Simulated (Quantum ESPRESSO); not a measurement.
Crystal: AlAs.

```
As Al
1.0
     0.00000    2.83040    2.83040
     2.83040    0.00000    2.83040
     2.83040    2.83040    0.00000
As Al
1 1
Direct
  0.75000 0.75000 0.75000
  0.00000 0.00000 0.00000
```

```yaml
Program: Quantum ESPRESSO 7.5
Task: phonons
Functional: vdW-DF-cx
Potentials_or_basis: PseudoDojo 0.4.1 SR PBE standard
Cutoff: 1143 eV
Density_cutoff: 4572 eV
k_mesh: 6 × 6 × 6, shifted
Occupations: fermi-dirac, width 0.05 eV
Spin: no spin polarisation
Mixing_beta: 0.5
Most_SCF_iterations: 120
SCF_threshold: 4e-10 Ry
```

The first run showed a gap, so the response started from a second, tighter run with fixed occupations.

Question: How polar is the lattice: what are the Born charges, the two dielectric constants and the LO-TO splitting?

Answer: Born charges ±2.15 e; dielectric constants 9.21 (electrons alone) and 11.19 (static); transverse and longitudinal modes at 357 and 394 cm⁻¹.

Cost: the vdW-DF-cx phonon run behind this needed 12 min of wall time on one thread of Arm Neoverse V2. The host was shared with other jobs, which can slow a run.
